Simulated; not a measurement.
Space group Pm-3m (No. 221). a = 4.064 Å, b = 4.064 Å, c = 4.064 Å, α = 90.00°, β = 90.00°, γ = 90.00°
```csv
atom,site,symmetry,x,y,z
Tl,1a,m-3m,0.0000,0.0000,0.0000
I,1b,m-3m,0.5000,0.5000,0.5000
```

Equation of state of this TlI structure (not necessarily the ground state), with shape and atoms relaxed at each volume where symmetry leaves them free. All numbers below come from an electronic-structure code, DFT LDA, scalar-relativistic, plane waves, PAW.

Plane waves to 420 eV, a k mesh through Γ of 8×8×8 on the computed 2-atom cell and Gaussian smearing (0.02 eV); no spin polarisation.

```csv
V (Å³/atom),E − E(largest V) (meV/atom),P (GPa),gap on mesh (eV)
31.542,2.25,2.03,0.76
32.549,-6.88,0.91,0.94
33.556,-9.61,-0.02,1.11
34.562,-7.02,-0.79,1.26
35.569,0.00,-1.43,1.38
```

Task: Fit a third-order Birch–Murnaghan equation to E(V).

Result: V0 = 33.54 Å³/atom, B0 = 28 GPa, B0' = 5.1.

Spin-orbit coupling is left out, which matters for the bands of heavy elements.

Cost: 5 runs of about 0.8 core-minutes in all, on AMD EPYC (Zen 3) (shared hosts).